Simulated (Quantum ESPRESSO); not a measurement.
# PtSeS (P3m1) in Quantum ESPRESSO: settings compared, part 2 of 2

Quantum ESPRESSO 7.5.

## Step 3: Band structure, PBEsol

pw.in reads:

```
&CONTROL
  calculation = 'scf'
  prefix = 'pwscf'
  outdir = './tmp'
  pseudo_dir = './pseudo'
  tprnfor = .true.
  tstress = .true.
  disk_io = 'low'
/
&SYSTEM
  ibrav = 0
  celldm(1) = 8
  nat = 3
  ntyp = 3
  ecutwfc = 45
  ecutrho = 360
  nbnd = 21
  occupations = 'smearing'
  smearing = 'fd'
  degauss = 0.00367493
/
&ELECTRONS
  conv_thr = 6d-10
  electron_maxstep = 120
  mixing_beta = 0.5
/
ATOMIC_SPECIES
Pt   195.0840 pt_pbesol_v1.4.uspp.F.UPF
Se    78.9710 se_pbesol_v1.uspp.F.UPF
S     32.0600 s_pbesol_v1.4.uspp.F.UPF
CELL_PARAMETERS alat
  0.8698606355128   0.0000000000000   0.0000000000000
 -0.4349303177564   0.7533214081201   0.0000000000000
  0.0000000000000   0.0000000000000   1.2817965060183
ATOMIC_POSITIONS crystal
Pt     0.3333333333    0.6666666667    0.0080690000
Se     0.0000000000    0.0000000000    0.7616700000
S      0.6666666667    0.3333333333    0.2302610000
K_POINTS automatic
8 8 5 0 0 0
```

bands.in reads:

```
&CONTROL
  calculation = 'bands'
  prefix = 'pwscf'
  outdir = './tmp'
  pseudo_dir = './pseudo'
  disk_io = 'low'
  verbosity = 'high'
/
&SYSTEM
  ibrav = 0
  celldm(1) = 8
  nat = 3
  ntyp = 3
  ecutwfc = 45
  ecutrho = 360
  nbnd = 21
  occupations = 'smearing'
  smearing = 'fd'
  degauss = 0.00367493
/
&ELECTRONS
  conv_thr = 1d-08
  electron_maxstep = 120
  mixing_beta = 0.5
  diago_full_acc = .true.
  startingwfc = 'random'
/
ATOMIC_SPECIES
Pt   195.0840 pt_pbesol_v1.4.uspp.F.UPF
Se    78.9710 se_pbesol_v1.uspp.F.UPF
S     32.0600 s_pbesol_v1.4.uspp.F.UPF
CELL_PARAMETERS alat
  0.8698606355128   0.0000000000000   0.0000000000000
 -0.4349303177564   0.7533214081201   0.0000000000000
  0.0000000000000   0.0000000000000   1.2817965060183
ATOMIC_POSITIONS crystal
Pt     0.3333333333    0.6666666667    0.0080690000
Se     0.0000000000    0.0000000000    0.7616700000
S      0.6666666667    0.3333333333    0.2302610000
K_POINTS crystal
60
 0.0000000000  0.0000000000  0.0000000000 1
 0.0714285714  0.0000000000  0.0000000000 1
 0.1428571429  0.0000000000  0.0000000000 1
 0.2142857143  0.0000000000  0.0000000000 1
 0.2857142857  0.0000000000  0.0000000000 1
 0.3571428571  0.0000000000  0.0000000000 1
 0.4285714286  0.0000000000  0.0000000000 1
 0.5000000000  0.0000000000  0.0000000000 1
 0.4583333333  0.0833333333  0.0000000000 1
 0.4166666667  0.1666666667  0.0000000000 1
 0.3750000000  0.2500000000  0.0000000000 1
 0.3333333333  0.3333333333  0.0000000000 1
 0.2962962963  0.2962962963  0.0000000000 1
 0.2592592593  0.2592592593  0.0000000000 1
 0.2222222222  0.2222222222  0.0000000000 1
 0.1851851852  0.1851851852  0.0000000000 1
 0.1481481481  0.1481481481  0.0000000000 1
 0.1111111111  0.1111111111  0.0000000000 1
 0.0740740741  0.0740740741  0.0000000000 1
 0.0370370370  0.0370370370  0.0000000000 1
 0.0000000000  0.0000000000  0.0000000000 1
 0.0000000000  0.0000000000  0.1250000000 1
 0.0000000000  0.0000000000  0.2500000000 1
 0.0000000000  0.0000000000  0.3750000000 1
 0.0000000000  0.0000000000  0.5000000000 1
 0.0625000000  0.0000000000  0.5000000000 1
 0.1250000000  0.0000000000  0.5000000000 1
 0.1875000000  0.0000000000  0.5000000000 1
 0.2500000000  0.0000000000  0.5000000000 1
 0.3125000000  0.0000000000  0.5000000000 1
 0.3750000000  0.0000000000  0.5000000000 1
 0.4375000000  0.0000000000  0.5000000000 1
 0.5000000000  0.0000000000  0.5000000000 1
 0.4666666667  0.0666666667  0.5000000000 1
 0.4333333333  0.1333333333  0.5000000000 1
 0.4000000000  0.2000000000  0.5000000000 1
 0.3666666667  0.2666666667  0.5000000000 1
 0.3333333333  0.3333333333  0.5000000000 1
 0.3000000000  0.3000000000  0.5000000000 1
 0.2666666667  0.2666666667  0.5000000000 1
 0.2333333333  0.2333333333  0.5000000000 1
 0.2000000000  0.2000000000  0.5000000000 1
 0.1666666667  0.1666666667  0.5000000000 1
 0.1333333333  0.1333333333  0.5000000000 1
 0.1000000000  0.1000000000  0.5000000000 1
 0.0666666667  0.0666666667  0.5000000000 1
 0.0333333333  0.0333333333  0.5000000000 1
 0.0000000000  0.0000000000  0.5000000000 1
 0.5000000000  0.0000000000  0.5000000000 1
 0.5000000000  0.0000000000  0.4000000000 1
 0.5000000000  0.0000000000  0.3000000000 1
 0.5000000000  0.0000000000  0.2000000000 1
 0.5000000000  0.0000000000  0.1000000000 1
 0.5000000000  0.0000000000  0.0000000000 1
 0.3333333333  0.3333333333  0.0000000000 1
 0.3333333333  0.3333333333  0.1000000000 1
 0.3333333333  0.3333333333  0.2000000000 1
 0.3333333333  0.3333333333  0.3000000000 1
 0.3333333333  0.3333333333  0.4000000000 1
 0.3333333333  0.3333333333  0.5000000000 1
```

Potentials or basis: GBRV 1.5 PBEsol.

Started as:

```sh
OMP_NUM_THREADS=1 mpirun -n 2 pw.x -nk 2 -in pw.in > pw.out
OMP_NUM_THREADS=1 mpirun -n 2 pw.x -nk 2 -in bands.in > bands.out
```

pw.out:

```text
This program is part of the open-source Quantum ESPRESSO suite
     for quantum simulation of materials; please cite
[... 13 lines left out ...]
     --------------------
     sticks:   dense  smooth     PW     G-vecs:    dense   smooth      PW
     Sum        1201     595    187                49585    17509    2885

     Using Slab Decomposition

     bravais-lattice index     =            0
     lattice parameter (alat)  =       8.0000  a.u.
     unit-cell volume          =     430.0501 (a.u.)^3
     number of atoms/cell      =            3
     number of atomic types    =            3
     number of electrons       =        28.00
     number of Kohn-Sham states=           21
     kinetic-energy cutoff     =      45.0000  Ry
     charge density cutoff     =     360.0000  Ry
     scf convergence threshold =      6.0E-10
     mixing beta               =       0.5000
     number of iterations used =            8  plain     mixing
     Exchange-correlation= SLA  PW   PSX  PSC
                           (   1   4  10   8   0   0   0)

     celldm(1)=   8.000000  celldm(2)=   0.000000  celldm(3)=   0.000000
     celldm(4)=   0.000000  celldm(5)=   0.000000  celldm(6)=   0.000000

     crystal axes: (cart. coord. in units of alat)
               a(1) = (   0.869861   0.000000   0.000000 )
               a(2) = (  -0.434930   0.753321   0.000000 )
               a(3) = (   0.000000   0.000000   1.281797 )

     reciprocal axes: (cart. coord. in units 2 pi/alat)
               b(1) = (  1.149609  0.663727 -0.000000 )
               b(2) = (  0.000000  1.327455  0.000000 )
               b(3) = (  0.000000 -0.000000  0.780155 )

     PseudoPot. # 1 for Pt read from file:
     pt_pbesol_v1.4.uspp.F.UPF
     Pseudo is Ultrasoft + core correction, Zval = 16.0
     Generated by new atomic code, or converted to UPF format
     Using radial grid of  985 points,  6 beta functions with:
                l(1) =   0
                l(2) =   0
                l(3) =   1
                l(4) =   1
                l(5) =   2
                l(6) =   2
     Q(r) pseudized with  8 coefficients,  rinner =    1.300   1.300   1.300
                                                       1.300   1.300

     PseudoPot. # 2 for Se read from file:
     se_pbesol_v1.uspp.F.UPF
     Pseudo is Ultrasoft + core correction, Zval =  6.0
     Generated by new atomic code, or converted to UPF format
     Using radial grid of  877 points,  6 beta functions with:
                l(1) =   0
                l(2) =   0
                l(3) =   1
                l(4) =   1
                l(5) =   2
                l(6) =   2
     Q(r) pseudized with  8 coefficients,  rinner =    1.300   1.300   1.300
                                                       1.300   1.300

     PseudoPot. # 3 for S  read from file:
     s_pbesol_v1.4.uspp.F.UPF
     Pseudo is Ultrasoft + core correction, Zval =  6.0
     Generated by new atomic code, or converted to UPF format
     Using radial grid of  907 points,  6 beta functions with:
                l(1) =   0
                l(2) =   0
                l(3) =   1
                l(4) =   1
                l(5) =   2
                l(6) =   2
     Q(r) pseudized with  8 coefficients,  rinner =    1.300   1.300   1.300
                                                       1.300   1.300

     atomic species   valence    mass     pseudopotential
     Pt               16.00   195.08400     Pt( 1.00)
     Se                6.00    78.97100     Se( 1.00)
     S                 6.00    32.06000     S ( 1.00)

      6 Sym. Ops. (no inversion) found

   Cartesian axes

     site n.     atom                  positions (alat units)
         1        Pt     tau(   1) = (  -0.0000000   0.5022143   0.0103428  )
         2        Se     tau(   2) = (   0.0000000   0.0000000   0.9763059  )
         3        S      tau(   3) = (   0.4349303   0.2511071   0.2951477  )

     number of k points=    40  Fermi-Dirac smearing, width (Ry)=  0.0037
                       cart. coord. in units 2pi/alat
        k(    1) = (   0.0000000   0.0000000   0.0000000), wk =   0.0062500
        k(    2) = (   0.0000000   0.0000000   0.1560310), wk =   0.0125000
        k(    3) = (   0.0000000   0.0000000   0.3120620), wk =   0.0125000
        k(    4) = (   0.0000000   0.1659318   0.0000000), wk =   0.0375000
        k(    5) = (   0.0000000   0.1659318   0.1560310), wk =   0.0375000
        k(    6) = (   0.0000000   0.1659318   0.3120620), wk =   0.0375000
[... 32 lines left out ...]
        k(   39) = (  -0.1437012  -0.5807614   0.1560310), wk =   0.0750000
        k(   40) = (  -0.1437012  -0.5807614   0.3120620), wk =   0.0750000

     Dense  grid:    49585 G-vectors     FFT dimensions: (  45,  45,  64)

     Smooth grid:    17509 G-vectors     FFT dimensions: (  30,  30,  45)

     Initial potential from superposition of free atoms

     starting charge      27.4999, renormalised to      28.0000

     negative rho (up, down):  1.824E-01 0.000E+00
     Starting wfcs are   20 randomized atomic wfcs +    1 random wfcs

     Self-consistent Calculation

     iteration #  1     ecut=    45.00 Ry     beta= 0.50
     Davidson diagonalization with overlap
     ethr =  1.00E-02,  avg # of iterations =  5.6

     negative rho (up, down):  1.681E-01 0.000E+00

     total energy              =    -276.85178166 Ry
     estimated scf accuracy    <       2.28577839 Ry

     iteration #  2     ecut=    45.00 Ry     beta= 0.50
     Davidson diagonalization with overlap
     ethr =  8.16E-03,  avg # of iterations =  2.0

     negative rho (up, down):  1.720E-01 0.000E+00

     total energy              =    -277.53161390 Ry
     estimated scf accuracy    <       3.20877891 Ry
[... 64 lines left out ...]
     iteration # 10     ecut=    45.00 Ry     beta= 0.50
     Davidson diagonalization with overlap
     ethr =  4.18E-11,  avg # of iterations =  5.7

     negative rho (up, down):  1.705E-01 0.000E+00

     total energy              =    -277.95171734 Ry
     estimated scf accuracy    <          1.4E-09 Ry

     iteration # 11     ecut=    45.00 Ry     beta= 0.50
     Davidson diagonalization with overlap
     ethr =  5.05E-12,  avg # of iterations =  4.0

     negative rho (up, down):  1.705E-01 0.000E+00

     End of self-consistent calculation

          k = 0.0000 0.0000 0.0000 (  2199 PWs)   bands (ev):

   -44.3178 -44.3178 -44.2403  -5.6882  -3.2918   2.7851   3.1596   3.1596
     5.6213   5.6213   7.0756   8.2926   8.2926   9.1475  11.1453  11.1453
    13.4045  13.7434  16.9029  16.9029  20.3699

          k = 0.0000 0.0000 0.1560 (  2206 PWs)   bands (ev):

   -44.3178 -44.3178 -44.2403  -5.6083  -3.4739   3.1223   3.1663   3.1663
     5.6167   5.6167   7.0280   8.2251   8.2251   8.5940  11.2800  11.2800
    13.7244  14.2380  16.8137  16.8137  19.5271

          k = 0.0000 0.0000 0.3121 (  2218 PWs)   bands (ev):

   -44.3178 -44.3178 -44.2403  -5.4518  -3.7824   3.1771   3.1771   3.7696
     5.6096   5.6096   6.8074   7.8692   8.1230   8.1230  11.5013  11.5013
    14.1604  15.1576  16.6416  16.6416  18.3218
[... 187 lines left out ...]
          k = 0.0000-0.4978 0.1560 (  2202 PWs)   bands (ev):

   -44.3290 -44.3206 -44.2387  -4.3761  -3.7176   2.8321   3.6895   4.0615
     4.5891   5.5583   6.2151   6.5822   7.1533   7.1960  11.0557  11.2169
    13.6621  15.4578  17.2086  17.8683  18.2623

          k = 0.0000-0.4978 0.3121 (  2198 PWs)   bands (ev):

   -44.3290 -44.3206 -44.2387  -4.3090  -3.7740   2.6745   3.6456   3.7426
     4.8692   5.6022   6.3498   6.5250   7.2919   7.7091  10.8305  10.8500
    13.6465  15.0141  16.8373  18.4596  18.9178

          k =-0.1437-0.4148 0.1560 (  2194 PWs)   bands (ev):

   -44.3270 -44.3209 -44.2389  -4.5864  -3.6519   3.2833   3.5339   3.8471
     4.6149   4.9497   6.2531   6.9273   7.3738   8.0180  10.5264  10.8838
    14.5521  15.9850  16.9081  17.7075  18.1312

          k =-0.1437-0.4148 0.3121 (  2193 PWs)   bands (ev):

   -44.3270 -44.3209 -44.2389  -4.4750  -3.7788   3.0803   3.3679   3.9204
     4.8437   5.0105   6.3034   7.1126   7.6707   7.8502  10.2470  10.7589
    14.5774  15.6173  17.3955  17.7501  18.2636

          k =-0.1437-0.5808 0.1560 (  2185 PWs)   bands (ev):

   -44.3299 -44.3221 -44.2385  -4.1242  -3.7222   2.5822   3.6148   4.4294
     4.6124   5.2542   6.1229   6.3042   6.9700   7.5091  10.5553  10.8845
    13.9888  15.7800  16.9810  17.7870  18.5650

          k =-0.1437-0.5808 0.3121 (  2182 PWs)   bands (ev):

   -44.3299 -44.3221 -44.2385  -4.1184  -3.7055   2.4830   3.5293   4.2120
     4.7280   5.3283   6.1589   6.3038   7.2359   7.5210  10.5090  11.1533
    14.0128  15.2320  16.9561  17.9947  18.5823

     the Fermi energy is     9.3610 ev

!    total energy              =    -277.95171734 Ry
     estimated scf accuracy    <          2.0E-10 Ry
     smearing contrib. (-TS)   =      -0.00001695 Ry
     internal energy E=F+TS    =    -277.95170039 Ry

     The total energy is F=E-TS. E is the sum of the following terms:
     one-electron contribution =    -108.18061337 Ry
     hartree contribution      =      67.76268977 Ry
     xc contribution           =     -94.29316336 Ry
     ewald contribution        =    -143.24061342 Ry

     convergence has been achieved in  11 iterations

     negative rho (up, down):  1.705E-01 0.000E+00

     Forces acting on atoms (cartesian axes, Ry/au):

     atom    1 type  1   force =     0.00000000    0.00000000   -0.00195471
     atom    2 type  2   force =     0.00000000    0.00000000    0.02009501
     atom    3 type  3   force =     0.00000000    0.00000000   -0.01814030

     Total force =     0.027142     Total SCF correction =     0.000026

     Computing stress (Cartesian axis) and pressure

     negative rho (up, down):  1.705E-01 0.000E+00
          total   stress  (Ry/bohr**3)                   (kbar)     P=      -53.09
  -0.00038431  -0.00000000   0.00000000          -56.53       -0.00        0.00
   0.00000000  -0.00038431   0.00000000            0.00      -56.53        0.00
  -0.00000000  -0.00000000  -0.00031416           -0.00       -0.00      -46.22

=------------------------------------------------------------------------------=
   JOB DONE.
=------------------------------------------------------------------------------=
```

Run time: 39 s. Hardware: 2 MPI ranks of AMD EPYC 9R45 (Zen 5), shared host; peak memory 0.32 GiB.

Results:

| Quantity | Value |
| --- | --- |
| Free energy | -3781.7258 eV |
| Pressure | -5.3 GPa |
| Largest force | 0.517 eV/Å |
| Band gap on the k mesh | 0.49 eV, indirect (least direct gap 0.78 eV) |
| Band gap along the path | 0.41 eV, indirect (least direct gap 1.22 eV) |

Forces in eV/Å, atoms in the order of the input:
```
Pt   0.000  0.000 -0.050
Se   0.000  0.000  0.517
S    0.000  0.000 -0.466
```

Levels at the corners of the path, in eV from the valence-band top:
```csv
point,band 10,band 11,band 12,band 13,band 14,band 15,band 16,band 17,band 18,band 19
Γ,-3.54,-2.08,-0.86,-0.86,-0.01,1.99,1.99,4.25,4.59,7.75
M,-3.03,-3.02,-2.81,-2.81,-2.46,1.26,2.28,4.80,5.98,7.60
K,-4.19,-3.30,-2.55,-1.56,-1.34,0.41,0.71,4.70,7.83,8.86
Γ,-3.54,-2.08,-0.86,-0.86,-0.01,1.99,1.99,4.25,4.59,7.75
A,-3.55,-2.43,-1.38,-1.05,-1.05,2.38,2.38,5.09,6.17,7.45
L,-3.05,-2.99,-2.67,-2.53,-1.41,1.61,1.81,4.42,5.19,7.26
H,-4.00,-3.50,-3.08,-1.96,-1.79,1.55,2.03,6.27,7.27,7.35
A,-3.55,-2.43,-1.38,-1.05,-1.05,2.38,2.38,5.09,6.17,7.45
L,-3.05,-2.99,-2.67,-2.53,-1.41,1.61,1.81,4.42,5.19,7.26
M,-3.03,-3.02,-2.81,-2.81,-2.46,1.26,2.28,4.80,5.98,7.60
K,-4.19,-3.30,-2.55,-1.56,-1.34,0.41,0.71,4.70,7.83,8.86
H,-4.00,-3.50,-3.08,-1.96,-1.79,1.55,2.03,6.27,7.27,7.35
```

Caveat: some levels on the path didn't converge; spin-orbit coupling is left out, which moves the levels of the heavy elements; the mesh misses the band edges, which the band path finds closer together; this functional lacks dispersion, which binds the layers, so the pressure and a relaxed spacing across them are unreliable.

## Step 4: Band structure, r2SCAN

pw.in: that of step 3 with these lines changed.

```diff
@@ -14,5 +14,5 @@
   ntyp = 3
-  ecutwfc = 45
-  ecutrho = 360
-  nbnd = 21
+  ecutwfc = 70
+  nbnd = 22
+  input_dft = 'r2scan'
   occupations = 'smearing'
@@ -20,5 +20,6 @@
   degauss = 0.00367493
+  nosym = .true.
 /
 &ELECTRONS
-  conv_thr = 6d-10
+  conv_thr = 1d-08
   electron_maxstep = 120
@@ -27,5 +28,5 @@
 ATOMIC_SPECIES
-Pt   195.0840 pt_pbesol_v1.4.uspp.F.UPF
-Se    78.9710 se_pbesol_v1.uspp.F.UPF
-S     32.0600 s_pbesol_v1.4.uspp.F.UPF
+Pt   195.0840 Pt_ONCV_PBE-1.2.upf
+Se    78.9710 Se_ONCV_PBE-1.2.upf
+S     32.0600 S_ONCV_PBE-1.2.upf
 CELL_PARAMETERS alat
@@ -39,2 +40,2 @@
 K_POINTS automatic
-8 8 5 0 0 0
+6 6 4 0 0 0
```

bands.in: that of step 3 with these lines changed.

```diff
@@ -13,5 +13,5 @@
   ntyp = 3
-  ecutwfc = 45
-  ecutrho = 360
-  nbnd = 21
+  ecutwfc = 70
+  nbnd = 22
+  input_dft = 'r2scan'
   occupations = 'smearing'
@@ -19,2 +19,3 @@
   degauss = 0.00367493
+  nosym = .true.
 /
@@ -28,5 +29,5 @@
 ATOMIC_SPECIES
-Pt   195.0840 pt_pbesol_v1.4.uspp.F.UPF
-Se    78.9710 se_pbesol_v1.uspp.F.UPF
-S     32.0600 s_pbesol_v1.4.uspp.F.UPF
+Pt   195.0840 Pt_ONCV_PBE-1.2.upf
+Se    78.9710 Se_ONCV_PBE-1.2.upf
+S     32.0600 S_ONCV_PBE-1.2.upf
 CELL_PARAMETERS alat
```

Potentials or basis: SG15 PBE 1.2.

Started as:

```sh
OMP_NUM_THREADS=1 mpirun -n 2 pw.x -nk 2 -in pw.in > pw.out
OMP_NUM_THREADS=1 mpirun -n 2 pw.x -nk 2 -in bands.in > bands.out
```

Wall time 2.3 min (2 MPI ranks of AMD EPYC 9R45 (Zen 5), shared host); peak memory 0.32 GiB.

Results (log left out):

- Free energy: -3837.8906 eV
- Pressure: -2.8 GPa
- Largest force: 0.354 eV/Å
- Band gap on the k mesh: 0.62 eV, indirect (least direct gap 1.40 eV)
- Band gap along the path: 0.62 eV, indirect (least direct gap 1.46 eV)

Forces in eV/Å, atoms in the order of the input:
```
Pt   0.000  0.000 -0.137
Se   0.000  0.000  0.354
S    0.000  0.000 -0.217
```

Stress tensor (GPa, compression positive):
```
-3.38  0.00  0.00
 0.00 -3.38  0.00
 0.00  0.00 -1.70
```

Levels at the corners of the path, in eV from the valence-band top:
```tsv
point	band 13	band 14	band 15	band 16	band 17	band 18
Γ	-0.92	-0.92	0.00	2.18	2.18	4.79
M	-2.91	-2.90	-2.53	1.47	2.48	5.17
K	-2.64	-1.62	-1.41	0.62	0.95	5.07
Γ	-0.92	-0.92	0.00	2.18	2.18	4.79
A	-1.42	-1.11	-1.11	2.58	2.58	5.68
L	-2.79	-2.62	-1.45	1.81	2.03	4.81
H	-3.19	-2.05	-1.87	1.73	2.25	6.65
A	-1.42	-1.11	-1.11	2.58	2.58	5.68
L	-2.79	-2.62	-1.45	1.81	2.03	4.81
M	-2.91	-2.90	-2.53	1.47	2.48	5.17
K	-2.64	-1.62	-1.41	0.62	0.95	5.07
H	-3.19	-2.05	-1.87	1.73	2.25	6.65
```

Caveat: the potentials were made for another functional, which shifts forces and pressure; spin-orbit coupling is left out, which moves the levels of the heavy elements.

## Step 5: Overview

| level | potentials or basis | k mesh | cutoff (eV) | form of the LDA correlation | SCF threshold | symmetry | gap on the mesh (eV) | pressure (GPa) | largest force (eV/Å) |
| --- | --- | --- | --- | --- | --- | --- | --- | --- | --- |
| LDA | GBRV 1.5 LDA | 8 × 8 × 5 | 612 | PZ81 | 6e-10 Ry | - | 0.47 | -7.6 | 0.65 |
| PBEsol | GBRV 1.5 PBEsol | 8 × 8 × 5 | 612 | - | 6e-10 Ry | - | 0.49 | -5.3 | 0.52 |
| r2SCAN | SG15 PBE 1.2 | 6 × 6 × 4 | 952 | - | 1e-08 Ry | off | 0.62 | -2.8 | 0.35 |

Alike in all rows: task band structure; no spin polarisation; cell as given; smearing fermi-dirac 0.05 eV.

Caveats: spin-orbit coupling is left out, which moves the levels of the heavy elements; some levels on the path didn't converge (some runs); the mesh misses the band edges, which the band path finds closer together (some runs); this functional lacks dispersion, which binds the layers, so the pressure and a relaxed spacing across them are unreliable (some runs); the potentials were made for another functional, which shifts forces and pressure (some runs).

Absolute energies hang on the potentials; compare differences alone.
